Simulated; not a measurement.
# TiO (P-62m): settings compared

One crystal, TiO, is run at these levels: PBE, PBE+D3(BJ), PBE+D3(BJ)-ATM, PBE+D4; tasks: relaxation of cell and atoms.

Everything below comes from runs of the program. Logs are shortened: lines on timing, memory, paths and dates and some standing lists are left out, and cuts for length are marked.

## Step 1: The crystal as given

It takes space group P-62m (No. 189, hexagonal). Conventional cell: a = 4.989 Å, b = 4.989 Å, c = 2.873 Å, α = 90.00°, β = 90.00°, γ = 120.00°. Ti (site symmetry -62m) has 3 O at 1.97 Å as nearest neighbours. Ti (site symmetry -6) has 6 O at 2.10 Å as nearest neighbours. O (site symmetry m2m) has 5 Ti at 1.97 to 2.10 Å as nearest neighbours.

The cell comes from a database or a generator and needn't be the stable form of this composition.

## Step 2: Relaxation of cell and atoms, PBE

The input, input.yaml:

```yaml
crystal:
  lattice:
    - [4.989087772, 0.0, 0.0]
    - [-2.494543886, 4.3206767523, 0.0]
    - [0.0, 0.0, 2.87331344]
  atoms:
    - { symbol: Ti, position: [0.0, 0.0, 0.0] }
    - { symbol: Ti, position: [0.3333333333, 0.6666666667, 0.5] }
    - { symbol: Ti, position: [0.6666666667, 0.3333333333, 0.5] }
    - { symbol: O, position: [0.0, 0.39444076, 0.0] }
    - { symbol: O, position: [0.39444076, 0.0, 0.0] }
    - { symbol: O, position: [0.60555924, 0.60555924, 0.0] }
hamiltonian:
  xc: pbe
  pseudopotentials: { kind: paw }
kpoints:
  mp_grid: { grid: [6, 6, 9] }
scf:
  occupations: { method: fermi_dirac, width: 0.05 }
output:
  forces: true
  stress: true
  eigenvalues: true
relax:
  f_tol: 0.01
  max_steps: 40
  cell: { stress_tol: 0.05 }
```

Potentials or basis: built-in PAW.

Command:

```sh
dft run input.yaml --threads 2 --pin off --max-ram 5632MiB --backend cpu --events-out ev --progress --plain --runs-dir out
```

Log:

```text
Warning: RAYON_NUM_THREADS=2 ignored (pool sized by the plan → 2); use --threads N
Engine: dft, aarch64-unknown-linux-gnu
Pseudopotentials: kind: paw
Pseudopotential: Ti, paw, valence charge 12, recommended cutoff 420 eV (normal), Ti.paw
Pseudopotential: O, paw, valence charge 6, recommended cutoff 420 eV (normal), O.paw
Functional definition: PBE
  parameter kappa = 0.804
  parameter beta = 0.06672455060314922
  exchange = pbe_x(kappa = kappa, mu = beta*pi^2/3)
  correlation = pbe_c(beta = beta)
Crystal: 6 atoms, lattice volume = 61.938 Å³
Basis set: ecut = 420 eV, 1251 PW (Γ), exchange–correlation on 72×72×40 points (8 copies of the dense FFT grid, shifted against one another)
Bands: 33, of which v1, the nominal top of the filled ones, is band 27 counted from 1 (26 counted from 0)
Symmetry: 12 space group operations
Space group: P-62m (ITA 189), of the structure as read, at distance tolerance 4.0e-5 Å
k-points: 35 of 324 (time reversal used)
Non-local potential: Ti, projectors of the file, l = 0: 3, l = 1: 2, l = 2: 3, l = 3: 1
Non-local potential: O, projectors of the file, l = 0: 2, l = 1: 2, l = 2: 1
PAW form: soft (Blöchl's): semilocal exchange-correlation on the pseudo side does not see the compensation charge
PAW one-centre angular grid: Ti, 590 points (default); XC on 64 Gauss nodes
PAW one-centre angular grid: O, 110 points (default); XC on 64 Gauss nodes
Initial density: superposition of atomic densities (neutral atoms: chi_scale 0, normalization atom), corrected by the library's trained network
Initial wavefunctions: pseudopotential atomic-orbital guess
Functional: x = pbe(κ = 0.804, μ = 0.2195149727645171), c = pbe(β = 0.06672455060314922)
SCF iter   1: F=—  HF=-9209.253565 eV  |F-HF|=—  |Δ(HF+E_count)|=         —  Δρ=8.97e-3  dr2=4.12e-2  ethr=1.77e-3  ⟨swp⟩=4.5  Hψ=4476  notcnv=0
preconditioner: auto → Kerker (q_TF=auto, 2.667 Å⁻¹)  [metal: Δε(μ)=0.068 eV  Ē_g=9.909 eV  σ=0.050 eV  W_gap=0.33  n_scr=26 (ndim 8)  ℏωp=25.8 eV  f_vac=0.000  D(μ)=0.62/eV (n_scr^D=0)]
SCF iter   2: F=—  HF=-9209.252916 eV  |F-HF|=—  |Δ(HF+E_count)|=   6.48e-4  Δρ=4.65e-3  dr2=1.11e-2  ethr=7.63e-5  ⟨swp⟩=2.1  Hψ=1623  notcnv=0
SCF iter   3: F=—  HF=-9209.253815 eV  |F-HF|=—  |Δ(HF+E_count)|=   8.98e-4  Δρ=1.40e-3  dr2=1.35e-3  ethr=2.06e-5  ⟨swp⟩=1.3  Hψ=1174  notcnv=0
SCF iter   4: F=—  HF=-9209.253757 eV  |F-HF|=—  |Δ(HF+E_count)|=   5.79e-5  Δρ=3.11e-4  dr2=5.24e-5  ethr=2.49e-6  ⟨swp⟩=2.4  Hψ=1710  notcnv=0
SCF iter   5: F=—  HF=-9209.253676 eV  |F-HF|=—  |Δ(HF+E_count)|=   8.10e-5  Δρ=6.46e-5  dr2=2.34e-6  ethr=9.70e-8  ⟨swp⟩=2.3  Hψ=1641  notcnv=0
SCF iter   6: F=—  HF=-9209.253677 eV  |F-HF|=—  |Δ(HF+E_count)|=   5.57e-7  Δρ=1.66e-5  dr2=1.70e-7  ethr=4.33e-9  ⟨swp⟩=2.7  Hψ=1874  notcnv=0
SCF iter   7: F=-9209.253677 eV  HF=-9209.253677 eV  |F-HF|=2.20e-8  |Δ(HF+E_count)|=   1.13e-8  Δρ=6.31e-6  dr2=3.50e-8  ethr=1.85e-10  ⟨swp⟩=5.3  Hψ=4130  notcnv=0
SCF 1 converged in 7 iterations: F = -9209.253677 eV  dr2 = 3.50e-8
relax step   1: F+E_penalty+E_count = -9209.25367656 eV  Δ(F+E_penalty+E_count) = +0.000e0 eV  max|allowed force component| = 1.789e-2 eV/Å  Δτ_max = 0.0000 Å  P = +2.525 GPa  Ω = 61.938 Å³  (7 SCF iters, dr2 threshold 1.00e-7 eV, accepted)
Crystal: 6 atoms, lattice volume = 62.483 Å³
Basis set: ecut = 420 eV, 1263 PW (Γ), exchange–correlation on 72×72×40 points (8 copies of the dense FFT grid, shifted against one another)
Initial density: handed on by an earlier stage of this run
Initial wavefunctions: those handed on with the density
iter 1 solved again at ethr=2.37e-6 eV; its pass at ethr=3.10e-3 eV (dr2=1.28e-3 eV) is discarded
SCF iter   1: F=—  HF=-9209.257639 eV  |F-HF|=—  |Δ(HF+E_count)|=         —  Δρ=1.47e-3  dr2=1.29e-3  ethr=2.37e-6  ⟨swp⟩=1.6  Hψ=6170  notcnv=0
preconditioner: auto → Kerker (q_TF=auto, 2.663 Å⁻¹)  [metal: Δε(μ)=0.064 eV  Ē_g=9.795 eV  σ=0.050 eV  W_gap=0.31  n_scr=26 (ndim 8)  ℏωp=25.7 eV  f_vac=0.000  D(μ)=0.60/eV (n_scr^D=0)]
SCF iter   2: F=—  HF=-9209.257465 eV  |F-HF|=—  |Δ(HF+E_count)|=   1.74e-4  Δρ=5.80e-4  dr2=2.57e-4  ethr=2.37e-6  ⟨swp⟩=2.1  Hψ=1495  notcnv=0
SCF iter   3: F=—  HF=-9209.257354 eV  |F-HF|=—  |Δ(HF+E_count)|=   1.11e-4  Δρ=2.19e-4  dr2=4.02e-5  ethr=4.76e-7  ⟨swp⟩=1.7  Hψ=1201  notcnv=0
SCF iter   4: F=—  HF=-9209.257347 eV  |F-HF|=—  |Δ(HF+E_count)|=   6.92e-6  Δρ=5.37e-5  dr2=2.32e-6  ethr=7.44e-8  ⟨swp⟩=2.1  Hψ=1611  notcnv=0
iter 5 did not close the SCF: its close was put off for the readings that it lacked (scf_convergence_deferred on its scf_iter line)
SCF iter   5: F=-9209.257346 eV  HF=-9209.257346 eV  |F-HF|=8.14e-8  |Δ(HF+E_count)|=   3.31e-7  Δρ=1.55e-5  dr2=1.54e-7  ethr=4.30e-9  ⟨swp⟩=2.1  Hψ=1583  notcnv=0
SCF iter   6: F=-9209.257346 eV  HF=-9209.257346 eV  |F-HF|=4.15e-9  |Δ(HF+E_count)|=   4.11e-9  Δρ=3.68e-6  dr2=9.84e-9  ethr=2.85e-10  ⟨swp⟩=2.6  Hψ=3968  notcnv=0
SCF 2 converged in 6 iterations: F = -9209.257346 eV  dr2 = 9.84e-9
relax step   2: F+E_penalty+E_count = -9209.25734633 eV  Δ(F+E_penalty+E_count) = -3.670e-3 eV  max|allowed force component| = 9.779e-3 eV/Å  Δτ_max = 0.0053 Å  P = +0.589 GPa  Ω = 62.483 Å³  energy of the carried Pulay correction = -2.044e-3 eV  (6 SCF iters, dr2 threshold 6.00e-7 eV, accepted)
Crystal: 6 atoms, lattice volume = 62.634 Å³
[... 44 lines left out ...]
iter 4 did not close the SCF: its close was put off for the readings that it lacked (scf_convergence_deferred on its scf_iter line)
SCF iter   4: F=-9209.260198 eV  HF=-9209.260198 eV  |F-HF|=2.74e-9  |Δ(HF+E_count)|=   6.48e-9  Δρ=2.39e-6  dr2=5.24e-9  ethr=8.58e-11  ⟨swp⟩=2.1  Hψ=1596  notcnv=0
iter 5 did not close the SCF: its close was put off for the readings that it lacked (scf_convergence_deferred on its scf_iter line)
SCF iter   5: F=-9209.260198 eV  HF=-9209.260198 eV  |F-HF|=1.60e-10  |Δ(HF+E_count)|=  9.93e-10  Δρ=7.22e-7  dr2=3.41e-10  ethr=9.70e-12  ⟨swp⟩=2.0  Hψ=1529  notcnv=0
SCF iter   6: F=-9209.260198 eV  HF=-9209.260198 eV  |F-HF|=3.64e-12  |Δ(HF+E_count)|=  2.36e-11  Δρ=1.63e-7  dr2=1.53e-11  ethr=1.00e-12  ⟨swp⟩=1.8  Hψ=2665  notcnv=0
SCF 6 converged in 6 iterations: F = -9209.260198 eV  dr2 = 1.53e-11
relax step   6: F+E_penalty+E_count = -9209.26019849 eV  Δ(F+E_penalty+E_count) = +7.211e-5 eV  max|allowed force component| = 1.477e-4 eV/Å  Δτ_max = 0.0002 Å  P = +0.003 GPa  Ω = 62.664 Å³  energy of the carried Pulay correction = -7.841e-5 eV  (6 SCF iters, dr2 threshold 1.90e-8 eV, accepted)
iter 1 solved again at ethr=1.55e-8 eV; its pass at ethr=3.10e-3 eV (dr2=8.38e-6 eV) is discarded
SCF iter   1: F=—  HF=-9209.260313 eV  |F-HF|=—  |Δ(HF+E_count)|=         —  Δρ=1.83e-6  dr2=6.56e-10  ethr=1.55e-8  ⟨swp⟩=4.1  Hψ=7354  notcnv=0
preconditioner: auto → Kerker (q_TF=auto, 2.661 Å⁻¹)  [metal: Δε(μ)=0.065 eV  Ē_g=9.781 eV  σ=0.050 eV  W_gap=0.31  n_scr=26 (ndim 8)  ℏωp=25.7 eV  f_vac=0.000  D(μ)=0.61/eV (n_scr^D=0)]
SCF iter   2: F=—  HF=-9209.260239 eV  |F-HF|=—  |Δ(HF+E_count)|=   7.39e-5  Δρ=1.10e-6  dr2=1.94e-10  ethr=1.21e-12  ⟨swp⟩=3.1  Hψ=2569  notcnv=0
iter 3 did not close the SCF: its close was put off for the readings that it lacked (scf_convergence_deferred on its scf_iter line)
SCF iter   3: F=-9209.260239 eV  HF=-9209.260239 eV  |F-HF|=6.55e-11  |Δ(HF+E_count)|=  1.20e-10  Δρ=6.61e-7  dr2=5.42e-11  ethr=1.00e-12  ⟨swp⟩=1.0  Hψ=1155  notcnv=0
iter 4 did not close the SCF: its close was put off for the readings that it lacked (scf_convergence_deferred on its scf_iter line)
SCF iter   4: F=-9209.260239 eV  HF=-9209.260239 eV  |F-HF|=1.82e-12  |Δ(HF+E_count)|=  8.19e-11  Δρ=5.26e-8  dr2=7.17e-13  ethr=1.00e-12  ⟨swp⟩=1.0  Hψ=1155  notcnv=0
iter 5 did not close the SCF: its close was put off for the readings that it lacked (scf_convergence_deferred on its scf_iter line)
SCF iter   5: F=-9209.260239 eV  HF=-9209.260239 eV  |F-HF|=0.00e0  |Δ(HF+E_count)|=  1.82e-12  Δρ=2.00e-8  dr2=1.48e-13  ethr=1.00e-12  ⟨swp⟩=1.0  Hψ=1155  notcnv=0
iter 6 did not close the SCF: its close was put off for the readings that it lacked (scf_convergence_deferred on its scf_iter line)
SCF iter   6: F=-9209.260239 eV  HF=-9209.260239 eV  |F-HF|=1.82e-12  |Δ(HF+E_count)|=  3.64e-12  Δρ=5.82e-9  dr2=2.16e-14  ethr=1.00e-12  ⟨swp⟩=1.0  Hψ=1155  notcnv=0
SCF iter   7: F=-9209.260239 eV  HF=-9209.260239 eV  |F-HF|=1.82e-12  |Δ(HF+E_count)|=  3.64e-12  Δρ=1.63e-9  dr2=1.36e-15  ethr=1.00e-12  ⟨swp⟩=1.2  Hψ=2514  notcnv=0
SCF 7 converged in 7 iterations: F = -9209.260239 eV  dr2 = 1.36e-15
relax step   7: F+E_penalty+E_count = -9209.26023922 eV  Δ(F+E_penalty+E_count) = -4.073e-5 eV  max|allowed force component| = 1.530e-4 eV/Å  Δτ_max = 0.0000 Å  P = +0.004 GPa  Ω = 62.664 Å³  stress off target by 4.61e-3 GPa  SCF on the basis re-selected at this cell (its energy is not comparable with the rows above)  (7 SCF iters)
basis re-selected at this cell: Δ(F+E_penalty+E_count) = -4.073e-5 eV, ΔP = +0.001 GPa vs the last step (what re-selecting the basis moved, of the pressure what is left beyond the Pulay correction that the steps carried, after the strain that the cell walked since its last selection, with what the two solves' SCF thresholds leave and, on support functions, any second-order correction that the steps lacked; it is no measure of the basis error at this ecutwfc). This SCF's stress stands 4.61e-3 GPa from its target on what of the cell is left free (relax.cell.stress_tol is 5.00e-2 GPa) and its largest allowed force component is 1.53e-4 eV/Å (relax.f_tol is 1.00e-2 eV/Å): within both
SCF converged after 7 iterations
Free energy (F): -9209.260239 eV
Harris-Foulkes:  -9209.260239 eV  (|F-HF|=1.82e-12)
Internal energy: -9209.255062 eV  (E = F + TS)
E sigma→0 (E₀):  -9209.257651 eV
Entropy (-TS):   -0.005177 eV (-0.863 meV/atom)
Fermi energy:    15.806891 eV
--- Per-component energies (eV) ---
  E_band       = -375.324449
  E_kinetic    = 1351.687771
  E_local      = -3033.673799  (includes V_loc(G=0)·N_el)
  E_nonlocal   = 166.094378
  E_hartree    = 1206.655034
  E_xc         = -517.579005
  E_vxc        = -653.812614  (∫ρ·V_xc dr)
  E_paw        = -3616.888668  (= ΣΔE_a)
  E_vpaw       = -618.937904  (= ΣTr[D̂ρ^β])
  E_aug_tail   = 0.007648  (compensation charges beyond the density's cutoff)
  E_ewald      = -4765.558423
  E_smearing   = -0.005177  (= −TS)
  E_closure    = -0.000000  (closes the sum)
  Σ components = -9209.260239   (vs F -9209.260239, Δ=0.00e0)
--- Forces (eV/Å), atoms counted from 1 ---
  atom   1  Ti    -0.00000000    -0.00000000     0.00000000
  atom   2  Ti     0.00000000    -0.00000000     0.00000000
  atom   3  Ti     0.00000000     0.00000000     0.00000000
  atom   4  O     -0.00007649     0.00013249     0.00000000
  atom   5  O      0.00015298     0.00000000     0.00000000
  atom   6  O     -0.00007649    -0.00013249     0.00000000
  max |Σ_I F_I| component: 6.71e-17 eV/Å
--- Stress (GPa, compression-positive) ---
        0.004611      -0.000000       0.000000
       -0.000000       0.004611       0.000000
        0.000000       0.000000       0.001717
  P = ⅓ Tr σ = 0.0036 GPa (0.036 kbar)
--- Band table (eV; the first three rows and the last of 35) ---
  k-point 0: bands = ["-42.4825", "-42.4081", "-41.9332", "-18.9319", "-18.9319", "-18.6509", "-18.6509", "-18.6399", "-18.5563", "-18.3464", "-18.3464", "-17.7840", "-6.1750", "-4.6941", "-4.6941", "6.6518", "8.2731", "8.2731", "9.2390", "9.2390", "9.3115", "9.9802", "9.9802", "10.3457", "12.4377", "14.9587", "15.0014", "15.0014", "16.1568", "16.1568", "16.5834", "16.5834", "16.8979"]
  k-point 1: bands = ["-42.4757", "-42.4022", "-41.9282", "-18.9161", "-18.9161", "-18.7112", "-18.6384", "-18.6384", "-18.6112", "-18.3474", "-18.3474", "-17.8298", "-6.0546", "-4.7164", "-4.7164", "6.8573", "8.1855", "8.1855", "9.1369", "9.1369", "9.3655", "9.7424", "9.9367", "9.9367", "13.0616", "14.8430", "14.8430", "15.2402", "16.3803", "16.3803", "16.6986", "16.6986", "16.9932"]
  k-point 2: bands = ["-42.4587", "-42.3870", "-41.9155", "-18.8879", "-18.8757", "-18.8757", "-18.7484", "-18.6051", "-18.6051", "-18.3521", "-18.3521", "-17.9446", "-5.7456", "-4.7743", "-4.7743", "7.3904", "7.9612", "7.9612", "8.5538", "8.8609", "8.8609", "9.6675", "9.8981", "9.8981", "14.2351", "14.5610", "14.5610", "16.0383", "16.6645", "16.6645", "16.7725", "16.7725", "17.2501"]
  k-point 34: bands = ["-42.3924", "-42.3924", "-41.8915", "-19.1224", "-19.1224", "-18.8429", "-18.6639", "-18.6639", "-18.4906", "-18.3596", "-18.3596", "-18.1429", "-5.0659", "-4.8928", "-4.8928", "7.5372", "7.5372", "7.9292", "7.9292", "8.0739", "8.4550", "9.0021", "10.1420", "10.1420", "14.4053", "14.4239", "14.4239", "16.9449", "16.9449", "17.1993", "17.2470", "17.2470", "17.4114"]
--- Relaxed structure (5 steps of the walk, 5 accepted, 2 SCFs on fresh bases) ---
  F+E_penalty+E_count = -9209.26023922 eV   max|allowed force component| = 1.530e-4 eV/Å   (the final SCF, on the basis selected at the relaxed cell)
  cell:  # Å, volume = 62.6637 Å³
    - [5.015580059470811, 0.0, 0.0]
    - [-2.5077900297354057, 4.343619746216388, 0.0]
    - [0.0, 0.0, 2.8763570501267735]
  atoms:
    - { symbol: Ti, position: [-4.55634376401558e-20, -6.011946400622796e-21, 0.0] }
    - { symbol: Ti, position: [0.33333333333333337, 0.6666666666666669, 0.5000000000000001] }
    - { symbol: Ti, position: [0.6666666666666669, 0.3333333333333334, 0.5000000000000001] }
    - { symbol: O, position: [2.7755575615628914e-17, 0.3934951802717186, 0.0] }
    - { symbol: O, position: [0.39349518027171854, -6.0119464006229374e-21, 0.0] }
    - { symbol: O, position: [0.6065048197282816, 0.6065048197282816, 0.0] }
```

It took 32 s on 2 threads of Arm Neoverse V1, shared host; peak memory 0.35 GiB.

Results:

| Item | Value |
| --- | --- |
| Free energy | -9209.2602 eV |
| Relaxed volume | 10.44 Å³/atom |
| Relaxed cell | a = 5.016 Å, b = 5.016 Å, c = 2.876 Å, α = 90.00°, β = 90.00°, γ = 120.00° |
| Space group after relaxing (to 0.05 Å) | P-62m (No. 189) |
| Energy gained by relaxing | 1.1 meV/atom |
| Ionic steps | 7 |
| Pressure after relaxing | 0.0 GPa |
| Band gap on the k mesh | none (metal or under the smearing width) |

The path:
```csv
step,energy change (eV),largest force (eV/Å),volume (Å³)
1,0.0000,0.0179,61.94
2,-0.0037,0.0098,62.48
3,-0.0036,0.0025,62.63
4,-0.0036,0.0016,62.64
5,-0.0066,0.0014,62.64
6,-0.0065,0.0001,62.66
7,-0.0066,0.0002,62.66
```

Final structure:
```
CELL_PARAMETERS angstrom
5.01558 0.00000 0.00000
-2.50779 4.34362 0.00000
0.00000 0.00000 2.87636
ATOMIC_POSITIONS crystal
Ti 0.00000 0.00000 0.00000
Ti 0.33333 0.66667 0.50000
Ti 0.66667 0.33333 0.50000
O 0.00000 0.39350 0.00000
O 0.39350 0.00000 0.00000
O 0.60650 0.60650 0.00000
```

Levels at points of the mesh, in eV from the Fermi level:
```tsv
k point	band 25	band 26	band 27	band 28	band 29	band 30
(0.00, 0.00, 0.00)	-3.37	-0.85	-0.81	-0.81	0.35	0.35
(0.00, -0.50, 0.00)	-2.48	-2.03	-1.74	0.36	0.93	1.09
```

Caveat: the plane-wave basis is chosen anew once the cell has moved, so the energies of steps on either side of that aren't comparable; the pressure holds a Pulay correction of +0.6 GPa for the finite cutoff; semilocal functionals often make such compounds metallic where correlation or magnetic order opens a gap, which also shifts bond lengths.

(Continued in part 2 of 2.)
